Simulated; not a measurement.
CsSbF6: settings compared

input.yaml:

```yaml
crystal:
  lattice:
    - [3.966632, 2.290138, 2.763865]
    - [-3.966632, 2.290138, 2.763865]
    - [0.0, -4.580275, 2.763865]
  atoms:
    - { symbol: Cs, position: [0.5, 0.5, 0.5] }
    - { symbol: Sb, position: [0.0, 0.0, 0.0] }
    - { symbol: F, position: [0.1993, 0.2839, 0.9179] }
    - { symbol: F, position: [0.9179, 0.1993, 0.2839] }
    - { symbol: F, position: [0.2839, 0.9179, 0.1993] }
    - { symbol: F, position: [0.8007, 0.7161, 0.0821] }
    - { symbol: F, position: [0.0821, 0.8007, 0.7161] }
    - { symbol: F, position: [0.7161, 0.0821, 0.8007] }
  symmetry: { tolerance: 0.0003 }
kpoints:
  mp_grid: { grid: [4, 4, 4], shift: [0, 0, 0] }
magnetization:
  spin_polarized: false
scf:
  occupations: { method: fermi_dirac }
hamiltonian:
  pseudopotentials: { kind: paw }
  xc: r2scan
basis:
  ecutwfc: 500
output:
  forces: true
  stress: true
  eigenvalues: true
  write_density: true
  write_potential: true
  elf: true
  volumetric_format: npy
```

Run with:

```bash
dft run input.yaml --threads 1 --pin off --max-ram 2560MiB --backend cpu --events-out ev --progress --plain --runs-dir out
```

Origin of the cell: a database entry, scaled a little.

The smearing width isn't typed, so it takes its default of 0.1 eV.

Output of this run (shortened):

```
SCF iter   1: F=—  HF=-17048.462973 eV  Δρ=8.42e-3  dr2=9.81e-2  dr2_τ=2.82e-1  defer=16
SCF iter   2: F=—  HF=-17048.565569 eV  Δρ=4.07e-3  dr2=1.10e-2  dr2_τ=1.95e-3  defer=36
SCF iter   3: F=—  HF=-17048.565409 eV  Δρ=1.43e-3  dr2=1.86e-3  dr2_τ=2.06e-4  defer=36
SCF iter   4: F=—  HF=-17048.565178 eV  Δρ=1.97e-4  dr2=3.13e-5  dr2_τ=5.24e-6  defer=36
SCF iter   5: F=—  HF=-17048.565185 eV  Δρ=4.13e-5  dr2=3.00e-6  dr2_τ=1.40e-7  defer=36
SCF iter   6: F=-17048.565185 eV  HF=-17048.565185 eV  Δρ=7.28e-6  dr2=7.65e-8  dr2_τ=6.11e-9
SCF 1 converged in 6 iterations: F = -17048.565185 eV  dr2 = 7.65e-8
SCF converged after 6 iterations
Free energy (F): -17048.565185 eV
Harris-Foulkes:  -17048.565185 eV  (|F-HF|=3.66e-8)
Internal energy: -17048.565185 eV  (E = F + TS)
E sigma→0 (E₀):  -17048.565185 eV
Fermi energy:    2.889239 eV
--- Per-component energies (eV) ---
  E_band       = -674.619425
  E_kinetic    = 1600.817667
  E_local      = -7380.488314  (includes V_loc(G=0)·N_el)
  E_nonlocal   = 841.052668
  E_hartree    = 3049.866864
  E_xc         = -763.795792
  E_vxc        = -936.394610  (∫ρ·V_xc dr)
  E_paw        = -10926.619693  (= ΣΔE_a)
  E_vpaw       = -964.894917  (= ΣTr[D̂ρ^β])
  E_aug_tail   = 0.006117  (compensation charges beyond the density's cutoff)
  E_vtau       = 65.562634  (kinetic-family band-sum trace: ∫τ·v_τ [+ j·A + Jᵃ·Aᵃ] dr)
  E_ewald      = -3469.772270
  E_core_change = 0.367567  (= ΣΔE_core)
  E_smearing   = -0.000000  (= −TS)
  Σ components = -17048.565185   (vs F -17048.565185, Δ=0.00e0)
--- Forces (eV/Å), atoms counted from 1 ---
  atom   1  Cs     0.000000     0.000000    -0.000000
  atom   2  Sb    -0.000000     0.000000     0.000000
  atom   3  F     -0.092600     0.352473     0.229525
  atom   4  F     -0.258950    -0.256430     0.229525
  atom   5  F      0.351550    -0.096042     0.229525
  atom   6  F      0.092600    -0.352473    -0.229525
  atom   7  F      0.258950     0.256430    -0.229525
  atom   8  F     -0.351550     0.096042    -0.229525
  max |Σ_I F_I| component: 2.78e-17 eV/Å
--- Stress (GPa, compression-positive) ---
        1.512965      -0.000029       0.000000
        0.000029       1.512965      -0.000000
       -0.000000      -0.000000       0.955994
  P = ⅓ Tr σ = 1.3273 GPa (13.273 kbar)
```

The same input was run again with these changes:

1. `scf.occupations.method` fermi_dirac → cold; `scf.occupations.width` default → 0.2
2. `scf.n_extra_bands` default → 8
3. `scf.occupations.method` fermi_dirac → cold; `scf.occupations.width` default → 0.1; `scf.convergence.dr2_threshold` default → 1.0e-05
4. `scf.n_extra_bands` default → 16; `scf.mixing.preconditioner` default → ldos

| run | end | SCF iterations | P (GPa) | max force component (eV/Å) | moment (μB) | ΔE(σ→0) (meV/atom) |
| --- | --- | --- | --- | --- | --- | --- |
| base | converged | 6 | 1.33 | 0.352 | – | 0 |
| 1 | converged | 6 | 1.33 | 0.352 | – | 0.00 |
| 2 | converged | 6 | 1.33 | 0.352 | – | 0.00 |
| 3 | converged | 5 | 1.33 | 0.352 | – | 0.00 |
| 4 | converged | 6 | 1.33 | 0.352 | – | 0.00 |

Energies are compared only where functional, datasets, charge and starting cell are the same.

Caveats of the base run: no spin-orbit coupling, though heavy elements are present.

Run 1: wide smearing.
Run 3: the SCF threshold is loose for forces.

The base run took 8.1 s on 1 thread of Intel(R) Xeon(R) 6975P-C (Granite Rapids) (shared host), peak memory 0.73 GiB, from the program's own first density.
